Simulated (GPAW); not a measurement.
# GaAs (Pmm2) in GPAW: equation of state with r2SCAN

Aim: the equation of state of GaAs with r2SCAN.

All numbers are computed with GPAW 26.7.0; they aren't measurements. Logs are shortened: lines on timing, memory, paths and dates and some standing lists are left out, and cuts for length are marked. The log counts tension as positive stress, the text compression.

### Step 1. The structure

It takes space group Pmm2 (No. 25, orthorhombic). The conventional cell has a = 2.675 Å, b = 5.269 Å, c = 2.822 Å, α = 90.00°, β = 90.00°, γ = 90.00°. As (site symmetry mm2) has 4 As at 2.68 to 2.82 Å and 2 Ga at 2.82 Å as nearest neighbours. Ga (site symmetry mm2) has 4 Ga at 2.68 to 2.82 Å and 2 As at 2.82 Å as nearest neighbours.

Measurements of this composition are mostly on another form, of space group No. 216.

### Step 2. Equation of state, r2SCAN

Contents of run.py:

```python
from ase import Atoms
from ase.eos import EquationOfState
from ase.io import Trajectory
from ase.units import GPa
from gpaw import GPAW, PW

atoms = Atoms(['As', 'Ga'],
              cell=[[2.675063, 0.0, 0.0],
                    [0.0, 5.269478, 0.0],
                    [0.0, 0.0, 2.8221]],
              scaled_positions=[[0.0, 0.0, 0.000613],
                                [0.0, 0.5, 0.649387]],
              pbc=True)

traj = Trajectory('eos.traj', 'w')
volumes, energies = [], []
for x in [0.94, 0.96, 0.98, 1.0, 1.02, 1.04, 1.06]:
    a = atoms.copy()
    a.set_cell(atoms.cell * x**(1 / 3), scale_atoms=True)
    calc = GPAW(mode=PW(600),
                xc='MGGA_X_R2SCAN+MGGA_C_R2SCAN',
                kpts={'size': (10, 5, 9), 'gamma': True},
                occupations={'name': 'fermi-dirac', 'width': 0.05},
                nbands=11,
                convergence={'density': 1e-05, 'energy': 1e-05},
                maxiter=150,
                txt=f'eos-{x:.2f}.txt')
    a.calc = calc
    energies.append(a.get_potential_energy(force_consistent=True))
    volumes.append(a.get_volume())
    p = -a.get_stress()[:3].mean() / GPa
    calc.write(f'eos-{x:.2f}.gpw')
    traj.write(a)
    print(f'{x:.2f} {volumes[-1]:10.4f} A^3 {energies[-1]:14.6f} eV {p:9.3f} GPa', flush=True)

v0, e0, B = EquationOfState(volumes, energies, eos='birchmurnaghan').fit()
print(f'V0 = {v0:.4f} A^3, E0 = {e0:.6f} eV, B0 = {B / GPa:.2f} GPa')
```

Potentials or basis: GPAW PAW data sets (gpaw-data 1.2.1), pw.

On the command line:

```
OMP_NUM_THREADS=1 python run.py
```

Log:

```text
__  _  _
 | _ |_)|_||  |
 |__||  | ||/\| - 26.7.0

Input parameters:
  mode=PW(ecut=600.0),
  convergence={'density': 1e-05, 'energy': 1e-05},
  kpts=MonkhorstPack(size=(10, 5, 9), gamma=True),
  maxiter=150,
  nbands=11,
  occupations=Occupations(name='fermi-dirac', width=0.05),
  xc=XC(name='MGGA_X_R2SCAN+MGGA_C_R2SCAN')

Diagonalizing LCAO Hamiltonian
Converting LCAO to pw mode
    .-----.
   /|     |
  / |     |
 *Ga.-----.
 | /     /
 |/     /
 As----*

Atoms  # Å, Bohr magnetons
|   | symbol |        x |        y |        z |    initial magnetic moments |
|---|--------|----------|----------|----------|-----------------------------|
| 0 |     As | 0.000000 | 0.000000 | 0.001707 | ( 0.0000,  0.0000,  0.0000) |
| 1 |     Ga | 0.000000 | 2.599130 | 1.807867 | ( 0.0000,  0.0000,  0.0000) |

Unit cell  # Å
| periodic |        x |        y |        z |  lengths |    angles |
|----------|----------|----------|----------|----------|-----------|
|      yes | 2.638909 | 0.000000 | 0.000000 | 2.638909 | 90.000000 |
|      yes | 0.000000 | 5.198260 | 0.000000 | 5.198260 | 90.000000 |
|      yes | 0.000000 | 0.000000 | 2.783959 | 2.783959 | 90.000000 |

Number of symmetries: 4
Symmetry operations  # r_c * U_cc + t_c -> r_c
|   | kind |            matrix            |
|---|------|------------------------------|
| 0 |  E   |  1, 0, 0,  0, 1, 0,  0, 0, 1 |
| 1 |  σ   |  1, 0, 0,  0,-1, 0,  0, 0, 1 |
| 2 |  σ   | -1, 0, 0,  0, 1, 0,  0, 0, 1 |
| 3 |  C2  | -1, 0, 0,  0,-1, 0,  0, 0, 1 |

BZ-sampling:
  Number of BZ points: 450
  Number of IBZ points: 90

  Monkhorst-Pack size: [10, 5, 9]
  Monkhorst-Pack shift: [0.05, 0.0, 0.0]

K-points  # in reciprocal-cell coordinates
|     |                                coordinates |     weight |
|-----|--------------------------------------------|------------|
|   0 | (  0.00000000,   0.00000000,   0.00000000) | 0.00222222 |
|   1 | (  0.00000000,   0.00000000,   0.11111111) | 0.00444444 |
|   2 | (  0.00000000,   0.00000000,   0.22222222) | 0.00444444 |
|   3 | (  0.00000000,   0.00000000,   0.33333333) | 0.00444444 |
|   4 | (  0.00000000,   0.00000000,   0.44444444) | 0.00444444 |
|   5 | (  0.00000000,   0.20000000,   0.00000000) | 0.00444444 |
|   6 | (  0.00000000,   0.20000000,   0.11111111) | 0.00888889 |
|   7 | (  0.00000000,   0.20000000,   0.22222222) | 0.00888889 |
|   8 | (  0.00000000,   0.20000000,   0.33333333) | 0.00888889 |
|   9 | (  0.00000000,   0.20000000,   0.44444444) | 0.00888889 |
| ... |                                            |            |
|  89 | (  0.50000000,   0.40000000,   0.44444444) | 0.00888889 |

Plane wave coefficients: 1292
Cutoff: 600.0 eV

Spin-components: 1 (collinear spins)
Bands:           11
Projectors:      10
Spin-degeneracy: 2
Datatype:        complex128

Parallelization:
  kpt:    1
  domain: 1
  band:   1

Density:
  Valence electrons: 8.0
  Components: 1
  Grid points: [15 30 16]
  Charge: 0.0  # |e|

Potential:
  Grid points: [15 30 16]

species:
  As:
    name:    Arsenic
    Z:       33.0
    valence: 5
    core:    28
    charge:  0.0  # [|e|]
    compensation charges:
      type: gauss
      rc: 0.33  # [Å]
      lmax: 2
    cutoffs:
      filter: 1.87  # [Å]
      core: 2.96  # [Å]
    projectors
    | kind |    occ | energy [eV] | rcut [Å] |
    |------|--------|-------------|----------|
    |   4s |  2.000 |     -14.487 |    1.058 |
    |   4p |  3.000 |      -5.196 |    1.058 |
    |    s |        |      12.725 |    1.058 |
    |    p |        |      22.016 |    1.058 |
    |    d |        |       0.000 |    1.058 |

    Using partial waves for As as LCAO basis

  Ga:
    name:    Gallium
    Z:       31.0
    valence: 3
    core:    28
    charge:  0.0  # [|e|]
    compensation charges:
      type: gauss
      rc: 0.37  # [Å]
      lmax: 2
    cutoffs:
      filter: 2.06  # [Å]
      core: 4.17  # [Å]
    projectors
    | kind |    occ | energy [eV] | rcut [Å] |
    |------|--------|-------------|----------|
    |   4s |  2.000 |      -8.945 |    1.164 |
    |   4p |  1.000 |      -2.580 |    1.164 |
    |    s |        |      18.266 |    1.164 |
    |    p |        |      24.631 |    1.164 |
    |    d |        |       0.000 |    1.164 |

    Using partial waves for Ga as LCAO basis

Reference energy: -114387.645129  # eV

eigensolver:
  PPCG
  Converge bands: occupied
  niter=2

density mixing:
  MSR1-Mixer
  Pratt-step length: 0.05
  Maximum mixing coefficient: 0.75
  Old densities: 10
  SVD Regularization: 0.005
  Good broyden scale: 1.0
  Trust region scale: 1.0
  Backstep threshold: 4.0
  History deletion threshold: 6.0
  Fourier metric: weight=20.0, sigma=0.015

occupation numbers:
  Fermi-Dirac:
    width: 0.0500  # eV

poisson solver:
  ecut: 4800.0  # eV

xc functional:
  name: MGGA_X_R2SCAN+MGGA_C_R2SCAN with 2 nearest neighbor stencil

convergence criteria:
[... 6 lines left out ...]
|iter     | |      energy | eigst |  dens |
|---------|-|-------------|-------|-------|
|iter:   1| |  -23.895466 | -0.80 |       |
|iter:   2| |  -23.011541 | -1.95 | -1.27 |
|iter:   3| |-6556.254112 | +3.50 | -1.21 |
|iter:   4| |  -14.555314 | +1.63 | +1.21 |
|iter:   5| |  -22.990953 | +0.41 | -0.73 |
|iter:   6| |  -23.076763 | -1.63 | -1.38 |
|iter:   7| |  -23.074231 | -3.45 | -1.69 |
|iter:   8| |  -23.072899 | -4.60 | -1.95 |
|iter:   9| |  -23.072734 | -4.68 | -2.12 |
|iter:  10| |  -23.072696 | -6.09 | -2.89 |
|iter:  11| |  -23.072701c| -7.46c| -3.47 |
|iter:  12| |  -23.072695c| -8.12c| -3.59 |
|iter:  13| |  -23.072692c| -8.28c| -3.91 |
|iter:  14| |  -23.072692c| -8.22c| -4.69 |
|iter:  15| |  -23.072691c| -8.95c| -5.31c|

Converged in 15 steps
Energy contributions relative to reference atoms: (reference = -114387.645129)

Energy contributions:
  Kinetic:          15.313710
  Coulomb:         -12.727195
  Zero:             -0.125473
  External:          0.000000
  Xc:              -25.529570
  Entropy:          -0.008327
  Spinorbit:         0.000000
  ----------------------------
  Free energy:     -23.076855
  Extrapolated:    -23.072691

dipole moment: (-15.532651, -17.242622, -8.234863)  # |e|*Ang

Fermi level: 6.813
Eigenvalues  # (at kpt = [0.000, 0.000, 0.000])
| band index |      eig [eV] | occ [0-2] |
|------------|---------------|-----------|
|          0 |        -7.876 |     2.000 |
|          1 |        -1.340 |     2.000 |
|          2 |         0.860 |     2.000 |
|          3 |        11.046 |     0.000 |
|          4 |        13.001 |     0.000 |
|          5 |        14.528 |     0.000 |
|          6 |        15.265 |     0.000 |
|          7 |        17.375 |     0.000 |
|          8 |        18.751 |     0.000 |
|          9 |        19.681 |     0.000 |
|         10 |        19.862 |     0.000 |

No gap
No difference between direct/indirect transitions

Stress tensor  # eV/Ang^3
|        x |         y |         z |
|----------|-----------|-----------|
| 0.011007 |  0.000000 |  0.000000 |
| 0.000000 | -0.008352 |  0.000000 |
| 0.000000 |  0.000000 | -0.008818 |

# Writing to eos-0.96.gpw (mode='')
```

Wall time 7.7 min (1 thread of Arm Neoverse V2, shared host); peak memory 0.68 GiB.

Results:

```yaml
Equilibrium_volume: "19.18 Å³/atom (rough: see the caveat)"
Bulk_modulus_at_fixed_shape_and_positions: 72 GPa (rough)
```

Energy against volume, from the lowest point:
```csv
volume (Å³/atom),energy (meV/atom)
18.697,2.81
19.095,0.00
19.493,1.00
19.890,5.42
20.288,12.88
20.686,23.04
21.084,35.61
```

Caveat: the cell was scaled at fixed shape and fractional positions, which overstates the stiffness of a crystal with free parameters, most of all of layers and chains; the PAW data sets were made with another functional, which shifts forces and pressure a little.
